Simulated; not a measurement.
A plane-wave DFT run (scalar-relativistic PAW potentials unless the input names others): input and command.

```yaml
crystal:
  lattice:
    - [3.751, 0.0, 0.0]
    - [0.0, 3.751, 0.0]
    - [0.0, 0.0, 3.751]
  atoms:
    - { symbol: "Y", position: [0.5, 0.5, 0.5] }
    - { symbol: Tl, position: [0.0, 0.0, 0.0] }
basis:
  ecutwfc: 420
kpoints:
  mp_grid: { grid: [12, 12, 12] }
hamiltonian:
  xc: pbe
scf:
  occupations: { method: gaussian, width: 0.1 }
  n_extra_bands: 8
output:
  forces: true
  eigenvalues: true
  stress: true
```

```bash
dft run input.yaml --threads 1 --pin off --max-ram 2560MiB --backend cpu --events-out ev --progress --plain --runs-dir out
```

Abridged log:
```
Basis set: ecut = 420 eV, 1021 PW (Γ), exchange–correlation on 54×54×54 points (8 copies of the dense FFT grid, shifted against one another)
Bands: 20, of which v1, the nominal top of the filled ones, is band 12 counted from 1 (11 counted from 0)
Symmetry: 48 space group operations
k-points: 84 of 1728
SCF iter   1: F=—  HF=-15293.570439 eV  |F-HF|=—  |Δ(HF+E_count)|=         —  Δρ=2.66e-3  dr2=9.21e-3  ethr=1.77e-3  ⟨swp⟩=5.3  Hψ=8012  notcnv=0  defer=39
SCF iter   2: F=—  HF=-15293.567051 eV  |F-HF|=—  |Δ(HF+E_count)|=   3.39e-3  Δρ=1.51e-3  dr2=3.10e-3  ethr=3.84e-5  ⟨swp⟩=1.0  Hψ=2352  notcnv=0  defer=48
SCF iter   3: F=—  HF=-15293.566121 eV  |F-HF|=—  |Δ(HF+E_count)|=   9.31e-4  Δρ=2.60e-4  dr2=1.94e-5  ethr=1.29e-5  ⟨swp⟩=2.6  Hψ=2155  notcnv=0  defer=48
SCF iter   4: F=—  HF=-15293.566117 eV  |F-HF|=—  |Δ(HF+E_count)|=   3.22e-6  Δρ=8.65e-5  dr2=3.91e-6  ethr=8.10e-8  ⟨swp⟩=2.0  Hψ=2422  notcnv=0  defer=48
SCF iter   5: F=—  HF=-15293.566117 eV  |F-HF|=—  |Δ(HF+E_count)|=   1.49e-7  Δρ=2.37e-5  dr2=2.09e-7  ethr=1.63e-8  ⟨swp⟩=2.6  Hψ=2028  notcnv=0  defer=48
SCF iter   6: F=-15293.566117 eV  HF=-15293.566117 eV  |F-HF|=3.67e-9  |Δ(HF+E_count)|=   1.68e-8  Δρ=6.61e-6  dr2=1.75e-8  ethr=4.17e-10  ⟨swp⟩=8.1  Hψ=6632  notcnv=0
SCF 1 converged in 6 iterations: F = -15293.566117 eV  dr2 = 1.75e-8
SCF converged after 6 iterations
Free energy (F): -15293.566117 eV
Harris-Foulkes:  -15293.566117 eV  (|F-HF|=3.67e-9)
Internal energy: -15293.557918 eV  (E = F + TS)
E sigma→0 (E₀):  -15293.562018 eV
Entropy (-TS):   -0.008199 eV (-4.099 meV/atom)
Fermi energy:    12.110078 eV
--- Forces (eV/Å), atoms counted from 1 ---
  atom   1  Y      0.00000000     0.00000000     0.00000000
  atom   2  Tl     0.00000000     0.00000000     0.00000000
--- Stress (GPa, compression-positive) ---
        2.447733       0.000000       0.000000
        0.000000       2.447733       0.000000
        0.000000       0.000000       2.447733
  P = ⅓ Tr σ = 2.4477 GPa (24.477 kbar)
```

Apart from outputs, the input differs from a reference run on usual settings in scf.n_extra_bands: not typed → 8. The reference, at the same geometry (not necessarily relaxed), gave pressure 2.45 GPa, largest force 0.000 eV/Å, no gap on the mesh. This run converged in 6 SCF iterations (reference: 6) with an energy at zero smearing within 0.01 meV/atom of the reference's, pressure 2.45 GPa, largest force 0.000 eV/Å, no gap on the mesh.

Time: 4.4 s on 1 thread of Arm Neoverse V1, with other jobs on the host, peak memory 0.36 GiB.